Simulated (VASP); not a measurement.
## InTe: equation of state with PBE

Crystal: InTe.

```xyz
2
Lattice="0.0000 3.0800 3.0800 3.0800 0.0000 3.0800 3.0800 3.0800 0.0000" Properties=species:S:1:pos:R:3 pbc="T T T"
Te    3.0800    3.0800    3.0800
In    0.0000    0.0000    0.0000
```

| Item | Value |
| --- | --- |
| Program | VASP 6.6.1 |
| Task | equation of state |
| Functional | PBE |
| Potentials or basis | VASP PAW PBE potentials, release 64 (Te, In_d) |
| Cutoff | 520 eV |
| k mesh | 8 × 8 × 8 |
| Occupations | fermi-dirac, width 0.05 eV |
| Spin | no spin polarisation |
| Further INCAR settings | ALGO = Normal; EDIFF = 1e-07; NBANDS = 16 |

- Equilibrium volume: 31.20 Å³/atom (rough: see the caveat)
- Bulk modulus: 39 GPa (rough)

Energy against volume, from the lowest point:
```tsv
volume (Å³/atom)	energy (meV/atom)
27.465	70.63
28.049	48.09
28.634	30.52
29.218	17.39
29.802	8.20
30.387	2.52
30.971	0.00
```

All runs of the series together: 2.4 min on 1 thread of AMD EPYC 9R45 (Zen 5) (shared host).

Caveat: the minimum lies near or beyond the end of the volumes run. The run has no spin-orbit coupling, so splittings on Te are missing.
